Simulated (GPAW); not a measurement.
Crystal: Ti2O.

```xyz
3
Lattice="2.9194 0.0000 0.0000 -1.4597 2.5283 0.0000 0.0000 0.0000 4.7130" Properties=species:S:1:pos:R:3 pbc="T T T"
Ti    0.0000    1.6855    3.3993
Ti    1.4597    0.8428    1.3137
O     0.0000    0.0000    0.0000
```

```yaml
Program: GPAW 26.7.0
Task: relaxation of cell and atoms
Functional: PBEsol
Dispersion: D4
Potentials_or_basis: PAW data sets generated in the run's folder for this functional
Cutoff: 800 eV
Basis: pw
k_mesh: 8 × 8 × 4
Occupations: fermi-dirac, width 0.05 eV
Spin: no spin polarisation
```

At the start: pressure 3.6 GPa; volume 11.60 Å³/atom.

Task: How do energy, volume and symmetry change on relaxing?

Result: Over 10 steps the energy falls by 32.5 meV/atom and the volume is 11.84 Å³/atom (+2.1 %); space group P-3m1 (No. 164, to 0.05 Å).

Step by step:
| step | energy change (eV) | largest force (eV/Å) | pressure (GPa) | volume (Å³) |
| --- | --- | --- | --- | --- |
| 1 | 0.0000 | 1.2996 | 3.58 | 34.79 |
| 2 | -0.0446 | 0.9054 | 2.78 | 34.92 |
| 3 | -0.0915 | 0.0589 | 1.33 | 35.25 |
| 4 | -0.0930 | 0.0046 | 0.96 | 35.33 |
| 5 | -0.0951 | 0.0551 | 0.16 | 35.49 |
| 6 | -0.0965 | 0.0440 | -0.46 | 35.60 |
| 7 | -0.0972 | 0.0048 | -0.69 | 35.63 |
| 8 | -0.0974 | 0.0213 | -0.58 | 35.61 |
| 9 | -0.0975 | 0.0289 | -0.31 | 35.56 |
| 10 | -0.0974 | 0.0166 | -0.06 | 35.52 |

Final structure:
```cif
data_structure
_symmetry_space_group_name_H-M 'P 1'
_symmetry_Int_Tables_number 1
_cell_length_a 2.9506
_cell_length_b 2.9506
_cell_length_c 4.7116
_cell_angle_alpha 90.000
_cell_angle_beta 90.000
_cell_angle_gamma 120.000
_cell_volume 35.52
loop_
_atom_site_label
_atom_site_type_symbol
_atom_site_fract_x
_atom_site_fract_y
_atom_site_fract_z
_atom_site_occupancy
Ti1 Ti 0.33333 0.66667 0.73618 1
Ti2 Ti 0.66667 0.33333 0.26382 1
O1 O 0.00000 0.00000 0.00000 1
```

Caveat: the real-space grid changes only in steps as the cell moves; pairwise dispersion overbinds metals, which lowers pressure and volume.

Time and hardware: the PBEsol+D4 cell relaxation behind this (3 atoms in its input) took 8.4 min (wall time) on one thread of Arm Neoverse V1. The host was shared with other jobs, which can slow a run.
